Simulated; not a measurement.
Crystal: YSb.

```
Sb Y
1.0
     0.00000    3.09500    3.09500
     3.09500    0.00000    3.09500
     3.09500    3.09500    0.00000
Sb Y
1 1
Direct
  0.00000 0.00000 0.00000
  0.50000 0.50000 0.50000
```

Base run:

* Program: an electronic-structure code
* Functional: RPBE
* Potentials or basis: all-electron LAPW, scalar-relativistic
* Cutoff: 183 eV (chosen from the basis error)
* Basis error allowed: 0.001 eV/atom
* k mesh: 8 × 8 × 8
* Occupations: fermi-dirac, width 0.05 eV
* Spin: no spin polarisation

Its results: pressure 2.1 GPa.

Problem. The run is repeated on the same cell with these changes: functional from RPBE to LDA; occupations from fermi-dirac, width 0.05 eV to gaussian, width 0.01 eV. What comes out?

Solution. Pressure -3.9 GPa.

Wall times with 2 atoms in the input: LDA single point, 7.5 s; RPBE band structure, 14 s. They ran on one thread of Arm Neoverse V1. This isn't a like-for-like benchmark. The hosts were shared with other jobs. The program was a development build.
